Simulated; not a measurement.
# NaCSN: field gradients as cell or settings change, part 3 of 4

Aim: follow the field gradients at the nuclei of NaCSN through further changes. The cell is a COD entry. Its positions were relaxed in an earlier run. Planned: a check of ecutwfc with dr2_threshold with xc; a check of kind with precision; a check of method with width; z stretched by -2 %.

DFT, PBE, plane-wave PAW, default files, scalar-relativistic, as far as a step names no other. Earlier steps stand in the parts before.

**4. Trying other settings (scf.occupations.method = methfessel_paxton, scf.occupations.width = 0.025)**

input.yaml

```yaml
crystal:
  lattice:
    - [13.38, 0.0, 0.0]
    - [0.0, 4.09, 0.0]
    - [0.0, 0.0, 5.66]
  atoms:
    - { symbol: Na, position: [0.3949500345, 0.25, 0.9374644271] }
    - { symbol: Na, position: [0.1050499655, 0.75, 0.4374644271] }
    - { symbol: Na, position: [0.8949500345, 0.25, 0.5625355729] }
    - { symbol: Na, position: [0.6050499655, 0.75, 0.0625355729] }
    - { symbol: C, position: [0.1159088875, 0.25, 0.8739179806] }
    - { symbol: C, position: [0.3840911125, 0.75, 0.3739179806] }
    - { symbol: C, position: [0.6159088875, 0.25, 0.6260820194] }
    - { symbol: C, position: [0.8840911125, 0.75, 0.1260820194] }
    - { symbol: S, position: [0.1851087898, 0.25, 0.1122663135] }
    - { symbol: S, position: [0.3148912102, 0.75, 0.6122663135] }
    - { symbol: S, position: [0.6851087898, 0.25, 0.3877336865] }
    - { symbol: S, position: [0.8148912102, 0.75, 0.8877336865] }
    - { symbol: "N", position: [0.0668487763, 0.25, 0.6992367179] }
    - { symbol: "N", position: [0.4331512237, 0.75, 0.1992367179] }
    - { symbol: "N", position: [0.5668487763, 0.25, 0.8007632821] }
    - { symbol: "N", position: [0.9331512237, 0.75, 0.3007632821] }
kpoints:
  mp_grid: { grid: [2, 5, 4] }
scf:
  occupations: { method: methfessel_paxton, width: 0.025 }
hamiltonian:
  xc: pbe
  pseudopotentials: { kind: paw }
output:
  forces: true
  stress: true
  populations: true
  efg:
    quadrupole_moments_barn: { Na: 0.104, S: -0.0694, "N": 0.02044 }
    contact_densities: true
```

Started as:

```bash
> dft run input.yaml --threads 1 --pin off --max-ram 3072MiB --backend cpu --events-out ev --progress --plain --runs-dir out
```

Log:

```text
Warning: RAYON_NUM_THREADS=1 ignored (pool sized by the plan → 1); use --threads N
Engine: dft, aarch64-unknown-linux-gnu
Pseudopotentials: kind: paw
Pseudopotential: Na, paw, valence charge 9, recommended cutoff 420 eV (normal), Na.paw
Pseudopotential: C, paw, valence charge 4, recommended cutoff 420 eV (normal), C.paw
Pseudopotential: S, paw, valence charge 6, recommended cutoff 420 eV (normal), S.paw
Pseudopotential: N, paw, valence charge 5, recommended cutoff 420 eV (normal), N.paw
Functional definition: PBE
  parameter kappa = 0.804
  parameter beta = 0.06672455060314922
  exchange = pbe_x(kappa = kappa, mu = beta*pi^2/3)
  correlation = pbe_c(beta = beta)
Crystal: 16 atoms, lattice volume = 309.739 Å³
Basis set: ecut = 420 eV, 6051 PW (Γ), exchange–correlation on 180×60×80 points (8 copies of the dense FFT grid, shifted against one another)
Bands: 64, of which v1, the nominal top of the filled ones, is band 48 counted from 1 (47 counted from 0)
Symmetry: 8 space group operations
Space group: Pnma (ITA 62), of the structure as read, at distance tolerance 6.8e-5 Å
k-points: 18 of 40
Non-local potential: Na, projectors of the file, l = 0: 3, l = 1: 2, l = 2: 1
Non-local potential: C, projectors of the file, l = 0: 2, l = 1: 2, l = 2: 1
Non-local potential: S, projectors of the file, l = 0: 2, l = 1: 2, l = 2: 2
Non-local potential: N, projectors of the file, l = 0: 2, l = 1: 2, l = 2: 1
PAW form: soft (Blöchl's): semilocal exchange-correlation on the pseudo side does not see the compensation charge
PAW one-centre angular grid: Na, 110 points (default); XC on 64 Gauss nodes
PAW one-centre angular grid: C, 110 points (default); XC on 64 Gauss nodes
PAW one-centre angular grid: S, 110 points (default); XC on 64 Gauss nodes
PAW one-centre angular grid: N, 110 points (default); XC on 64 Gauss nodes
Initial density: superposition of atomic densities (neutral atoms: chi_scale 0, normalization atom), corrected by the library's trained network
Initial wavefunctions: pseudopotential atomic-orbital guess
Functional: x = pbe(κ = 0.804, μ = 0.2195149727645171), c = pbe(β = 0.06672455060314922)
SCF iter   1: F=—  HF=-12099.380748 eV  |F-HF|=—  |Δ(HF+E_count)|=         —  Δρ=8.06e-4  dr2=1.04e-3  ethr=1.77e-3  ⟨swp⟩=6.7  Hψ=4832  notcnv=0  defer=8
preconditioner: auto → Resta (q_TF=auto, 2.244 Å⁻¹)  ε∞=3.0  [insulator: Δε(μ)=4.157 eV  Ē_g=11.834 eV  σ=0.025 eV  W_gap=1.00  n_scr=62 (ndim 8)  ℏωp=16.9 eV  f_vac=0.094  D(μ)=0.00/eV (n_scr^D=0)  ε∞_Penn≈3.0]
SCF iter   2: F=—  HF=-12099.382509 eV  |F-HF|=—  |Δ(HF+E_count)|=   1.76e-3  S|Δr|=    0.00e0  Δρ=5.00e-4  dr2=4.57e-4  ethr=1.08e-6  ⟨swp⟩=3.0  Hψ=2537  notcnv=0  defer=92
SCF iter   3: F=—  HF=-12099.385201 eV  |F-HF|=—  |Δ(HF+E_count)|=   2.69e-3  S|Δr|=    0.00e0  Δρ=2.24e-4  dr2=6.49e-5  ethr=4.76e-7  ⟨swp⟩=3.0  Hψ=1844  notcnv=0  defer=92
SCF iter   4: F=—  HF=-12099.385744 eV  |F-HF|=—  |Δ(HF+E_count)|=   5.43e-4  S|Δr|=    0.00e0  Δρ=7.75e-5  dr2=1.82e-5  ethr=6.76e-8  ⟨swp⟩=2.0  Hψ=1772  notcnv=0  defer=92
SCF iter   5: F=—  HF=-12099.385745 eV  |F-HF|=—  |Δ(HF+E_count)|=   3.68e-7  S|Δr|=    0.00e0  Δρ=4.33e-5  dr2=6.83e-6  ethr=1.90e-8  ⟨swp⟩=2.2  Hψ=1650  notcnv=0  defer=92
SCF iter   6: F=—  HF=-12099.385745 eV  |F-HF|=—  |Δ(HF+E_count)|=   6.41e-7  S|Δr|=    0.00e0  Δρ=1.56e-5  dr2=7.72e-7  ethr=7.11e-9  ⟨swp⟩=2.0  Hψ=1411  notcnv=0  defer=92
SCF iter   7: F=-12099.385746 eV  HF=-12099.385746 eV  |F-HF|=1.27e-8  |Δ(HF+E_count)|=   8.22e-7  S|Δr|=    0.00e0  Δρ=3.81e-6  dr2=6.43e-8  ethr=1.04e-10  ⟨swp⟩=8.9  Hψ=5724  notcnv=0
SCF 1 converged in 7 iterations: F = -12099.385746 eV  dr2 = 6.43e-8
SCF converged after 7 iterations
Stability not checked: this state was not tested for a lower state beside it, because cold or Methfessel-Paxton smearing, or corrected tetrahedra, fill the levels in a way that the test cannot read (fill_not_monotonic; see scf.lower_state_search)
Free energy (F): -12099.385746 eV
Harris-Foulkes:  -12099.385746 eV  (|F-HF|=1.27e-8)
Internal energy: -12099.385746 eV  (E = F + TS)
E sigma→0 (E₀):  -12099.385746 eV
Fermi energy:    3.568748 eV
Step filling:    the computed levels leave a gap of 4.1601 eV = 166.4 smearing widths at the electron count; against every level under it full and every level over it empty, smearing changes F+E_penalty+E_count by +0.00e0 meV and its σ→0 estimate by +0.00e0 meV
--- Per-component energies (eV) ---
  E_band       = -1178.538881
  E_kinetic    = 1776.999741
  E_local      = -8298.637356  (includes V_loc(G=0)·N_el)
  E_nonlocal   = 874.991497
  E_hartree    = 2915.764841
  E_xc         = -968.183915
  E_vxc        = -1080.490907  (∫ρ·V_xc dr)
  E_paw        = -4360.582997  (= ΣΔE_a)
  E_vpaw       = -282.925654  (= ΣTr[D̂ρ^β])
  E_aug_tail   = 0.000275  (compensation charges beyond the density's cutoff)
  E_ewald      = -4039.737833
  E_smearing   = -0.000000  (= −TS)
  E_closure    = -0.000000  (closes the sum)
  Σ components = -12099.385746   (vs F -12099.385746, Δ=0.00e0)
--- Forces (eV/Å), atoms counted from 1 ---
  atom   1  Na    -0.00085432     0.00000000    -0.00261979
  atom   2  Na     0.00085432     0.00000000    -0.00261979
  atom   3  Na    -0.00085432     0.00000000     0.00261979
  atom   4  Na     0.00085432     0.00000000     0.00261979
  atom   5  C     -0.00912416     0.00000000     0.00223083
  atom   6  C      0.00912416     0.00000000     0.00223083
  atom   7  C     -0.00912416     0.00000000    -0.00223083
  atom   8  C      0.00912416     0.00000000    -0.00223083
  atom   9  S     -0.00048806     0.00000000    -0.00361298
  atom  10  S      0.00048806     0.00000000    -0.00361298
  atom  11  S     -0.00048806     0.00000000     0.00361298
  atom  12  S      0.00048806     0.00000000     0.00361298
  atom  13  N      0.00990531     0.00000000    -0.00214494
  atom  14  N     -0.00990531     0.00000000    -0.00214494
  atom  15  N      0.00990531     0.00000000     0.00214494
  atom  16  N     -0.00990531     0.00000000     0.00214494
  max |Σ_I F_I| component: 1.30e-18 eV/Å
--- Stress (GPa, compression-positive) ---
        0.694658       0.000000       0.000000
        0.000000       0.473862       0.000000
        0.000000       0.000000       0.463101
  P = ⅓ Tr σ = 0.5439 GPa (5.439 kbar)
--- PAW observables at the nuclei: V_zz in 10²¹ V/m², potentials from the cell's mean, atoms counted from 1 ---
  atom   1  Na V_zz =    +0.437928   η = 0.8752   by run symmetry: allowed   C_q = +1.1013 MHz
            electrostatic potential = -974.445223 V   contact ρ = 5904.213658 e/Å³
  atom   2  Na V_zz =    +0.437928   η = 0.8752   by run symmetry: allowed   C_q = +1.1013 MHz
            electrostatic potential = -974.445223 V   contact ρ = 5904.213658 e/Å³
  atom   3  Na V_zz =    +0.437928   η = 0.8752   by run symmetry: allowed   C_q = +1.1013 MHz
            electrostatic potential = -974.445223 V   contact ρ = 5904.213658 e/Å³
  atom   4  Na V_zz =    +0.437928   η = 0.8752   by run symmetry: allowed   C_q = +1.1013 MHz
            electrostatic potential = -974.445223 V   contact ρ = 5904.213658 e/Å³
  atom   5  C  V_zz =    -3.230094   η = 0.0498   by run symmetry: allowed
            electrostatic potential = -408.067620 V   contact ρ = 869.568786 e/Å³
  atom   6  C  V_zz =    -3.230094   η = 0.0498   by run symmetry: allowed
            electrostatic potential = -408.067620 V   contact ρ = 869.568786 e/Å³
  atom   7  C  V_zz =    -3.230094   η = 0.0498   by run symmetry: allowed
            electrostatic potential = -408.067620 V   contact ρ = 869.568786 e/Å³
  atom   8  C  V_zz =    -3.230094   η = 0.0498   by run symmetry: allowed
            electrostatic potential = -408.067620 V   contact ρ = 869.568786 e/Å³
  atom   9  S  V_zz =   +22.004240   η = 0.0399   by run symmetry: allowed   C_q = -36.9250 MHz
            electrostatic potential = -1627.784824 V   contact ρ = 19767.081088 e/Å³
  atom  10  S  V_zz =   +22.004240   η = 0.0399   by run symmetry: allowed   C_q = -36.9250 MHz
            electrostatic potential = -1627.784824 V   contact ρ = 19767.081088 e/Å³
  atom  11  S  V_zz =   +22.004240   η = 0.0399   by run symmetry: allowed   C_q = -36.9250 MHz
            electrostatic potential = -1627.784824 V   contact ρ = 19767.081088 e/Å³
  atom  12  S  V_zz =   +22.004240   η = 0.0399   by run symmetry: allowed   C_q = -36.9250 MHz
            electrostatic potential = -1627.784824 V   contact ρ = 19767.081088 e/Å³
  atom  13  N  V_zz =    -3.861733   η = 0.0482   by run symmetry: allowed   C_q = -1.9086 MHz
            electrostatic potential = -508.685026 V   contact ρ = 1416.610095 e/Å³
  atom  14  N  V_zz =    -3.861733   η = 0.0482   by run symmetry: allowed   C_q = -1.9086 MHz
            electrostatic potential = -508.685026 V   contact ρ = 1416.610095 e/Å³
  atom  15  N  V_zz =    -3.861733   η = 0.0482   by run symmetry: allowed   C_q = -1.9086 MHz
            electrostatic potential = -508.685026 V   contact ρ = 1416.610095 e/Å³
  atom  16  N  V_zz =    -3.861733   η = 0.0482   by run symmetry: allowed   C_q = -1.9086 MHz
            electrostatic potential = -508.685026 V   contact ρ = 1416.610095 e/Å³
--- Band table (eV; the first three rows and the last of 18) ---
  k-point 0: bands = ["-48.6096", "-48.6096", "-48.6082", "-48.6082", "-20.5449", "-20.5443", "-20.5440", "-20.5438", "-20.5304", "-20.5302", "-20.5264", "-20.5262", "-20.5173", "-20.5172", "-20.5128", "-20.5114", "-15.5805", "-15.5592", "-15.5198", "-15.5020", "-11.8636", "-11.8429", "-11.7004", "-11.6884", "-4.6842", "-4.6473", "-4.4945", "-4.4649", "-2.8981", "-2.6767", "-2.3393", "-2.2557", "-2.2133", "-2.2090", "-2.1485", "-2.0910", "-2.0640", "-1.9316", "-1.9150", "-1.8621", "-0.0856", "0.3160", "0.5705", "1.0236", "1.2162", "1.2333", "1.4587", "1.4888", "5.7885", "6.3612", "6.3674", "6.4791", "6.5069", "6.6478", "6.8726", "6.9871", "7.0005", "7.0244", "7.0664", "7.2623", "7.6524", "8.3580", "8.7331", "8.7376"]
  k-point 1: bands = ["-48.6096", "-48.6096", "-48.6082", "-48.6082", "-20.5452", "-20.5449", "-20.5440", "-20.5440", "-20.5304", "-20.5302", "-20.5263", "-20.5262", "-20.5173", "-20.5172", "-20.5125", "-20.5116", "-15.5648", "-15.5491", "-15.5202", "-15.5083", "-11.8571", "-11.8310", "-11.7432", "-11.7217", "-4.6010", "-4.5285", "-4.4572", "-4.4171", "-2.9038", "-2.7904", "-2.5709", "-2.5232", "-2.1705", "-2.1390", "-2.0999", "-2.0813", "-2.0572", "-2.0360", "-1.9657", "-1.9529", "0.3099", "0.6520", "0.7430", "1.1218", "1.1787", "1.2881", "1.3481", "1.4630", "5.9491", "6.1250", "6.1554", "6.2134", "6.6206", "6.6427", "6.6823", "6.9122", "6.9200", "7.0115", "7.0733", "7.1126", "8.1202", "8.1597", "8.4119", "8.8416"]
  k-point 2: bands = ["-48.6096", "-48.6096", "-48.6082", "-48.6082", "-20.5455", "-20.5455", "-20.5442", "-20.5442", "-20.5303", "-20.5303", "-20.5263", "-20.5263", "-20.5173", "-20.5173", "-20.5120", "-20.5120", "-15.5369", "-15.5369", "-15.5247", "-15.5247", "-11.8171", "-11.8171", "-11.7881", "-11.7881", "-4.4457", "-4.4457", "-4.3918", "-4.3918", "-3.0318", "-3.0318", "-2.5544", "-2.5544", "-2.2687", "-2.2687", "-2.0853", "-2.0853", "-2.0392", "-2.0392", "-1.9899", "-1.9899", "0.8045", "0.8045", "1.0995", "1.0995", "1.2124", "1.2124", "1.3680", "1.3680", "5.6488", "5.6488", "6.1097", "6.1097", "6.7238", "6.7238", "6.7756", "6.7756", "6.9971", "6.9971", "7.2470", "7.2470", "7.8246", "7.8246", "8.9229", "8.9229"]
  k-point 17: bands = ["-48.6090", "-48.6090", "-48.6085", "-48.6085", "-20.5422", "-20.5422", "-20.5402", "-20.5402", "-20.5396", "-20.5396", "-20.5362", "-20.5362", "-20.5176", "-20.5176", "-20.5137", "-20.5137", "-15.5085", "-15.5085", "-15.5047", "-15.5047", "-11.7405", "-11.7405", "-11.7317", "-11.7317", "-4.3177", "-4.3177", "-4.3059", "-4.3059", "-2.7860", "-2.7860", "-2.6909", "-2.6909", "-2.3999", "-2.3999", "-2.3818", "-2.3818", "-2.2242", "-2.2242", "-2.2164", "-2.2164", "0.3322", "0.3322", "0.3672", "0.3672", "1.0938", "1.0938", "1.1609", "1.1609", "6.0406", "6.0406", "6.1778", "6.1778", "6.1976", "6.1976", "6.2861", "6.2861", "7.7647", "7.7647", "7.8131", "7.8131", "8.7450", "8.7450", "8.9706", "8.9706"]
--- Löwdin populations: 16 sites ---
  site symbol       q [e]
     0     Na      8.2779
     1     Na      8.2779
     2     Na      8.2779
     3     Na      8.2779
     4      C      3.9629
     5      C      3.9629
     6      C      3.9629
     7      C      3.9629
     8      S      6.1625
     9      S      6.1625
    10      S      6.1625
    11      S      6.1625
    12      N      5.4336
    13      N      5.4336
    14      N      5.4336
    15      N      5.4336
  spilling = 0.006800 (of n_electrons = 96.000000)
```

Run time: 38 s. Hardware: 1 thread of an Arm CPU, shared host; peak memory 0.67 GiB.

At the end: gap on the mesh 4.16 eV, largest force 0.010 eV/Å, pressure 0.5 GPa.

Against step 1 (V_zz in 10²¹ V/m²):

```
site          atoms  V_zz, PBE relaxed  V_zz, new settings  η, PBE relaxed  η, new settings
  Na     1, 2, 3, …               0.44                0.44            0.88             0.88
   C     5, 6, 7, …              -3.23               -3.23            0.05             0.05
   S   9, 10, 11, …               22.0                22.0            0.04             0.04
   N  13, 14, 15, …              -3.86               -3.86            0.05             0.05
```

The sizes of the gradients above 0.15 moved by less than 0.1 % at any site. The free energy stayed within 0.1 meV/atom.

[end of part 3 of 4]
